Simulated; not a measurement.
## MnRh, one cell by several methods

```
CELL_PARAMETERS angstrom
3.02749 0.00000 0.00000
0.00000 3.02749 0.00000
0.00000 0.00000 3.02749
ATOMIC_POSITIONS crystal
Mn 0.00000 0.00000 0.00000
Rh 0.50000 0.50000 0.50000
```

Atoms are numbered in the order listed.

Structure from Materials Project entry mp-417 (possibly hypothetical), not relaxed further.

Other magnetic orders may lie lower; this is the state that the run reached.

All numbers are computed: DFT, PBE, PAW with the program's default frozen-core files, scalar-relativistic; DFT, PBE, all-electron PAW with datasets made for the crystal, scalar-relativistic; DFT, PBE, all-electron LAPW, scalar-relativistic.

For PAW: a Γ-centred 11×11×11 k mesh, Fermi–Dirac smearing of 0.05 eV, cutoff 420 eV, spin-polarised from start moments Mn1 4, Rh2 1 μB. The crystal-made all-electron datasets (AE datasets) take a cutoff of 280 eV at this cell. LAPW targets a basis error of 1 meV/atom. The runs share mesh, smearing and spin set-up. Plane-wave (PAW) pressures include the program's estimate of the Pulay term.

Stress and pressure are positive in compression.

Levels count from the Fermi level.

| quantity | PAW | AE datasets | LAPW |
| --- | --- | --- | --- |
| pressure (GPa) | ? | 0.83 | 0.83 |
| moment of the cell (μB) | 4.056 | 4.056 | 4.056 |
| highest filled spin-up level at M (eV) | ? | -0.348 | -0.347 |
| lowest empty spin-up level at M (eV) | 0.537 | 0.535 | 0.536 |
| highest filled spin-up level at R (eV) | ? | -0.282 | -0.282 |
| lowest empty spin-up level at R (eV) | 7.837 | 7.836 | 7.836 |

(1) What belongs in the row "pressure (GPa)", column "PAW"?

(2) Give the missing entry: row "highest filled spin-up level at R (eV)", column "PAW".

(3) Give the missing entry: row "highest filled spin-up level at M (eV)", column "PAW".

## Answers

(1) 0.87.

(2) -0.275.

(3) -0.340.

Time and hardware: 3 timed runs behind this (inputs of 2 atoms) took 17 to 34 s of wall time each, on one thread of AMD EPYC 9R45 (Zen 5). Launch command: `dft run input.yaml --threads 1 --pin off --max-ram 3072MiB --backend cpu --events-out ev --progress --plain --runs-dir out`. The hosts were shared with other jobs. The program was a development build.
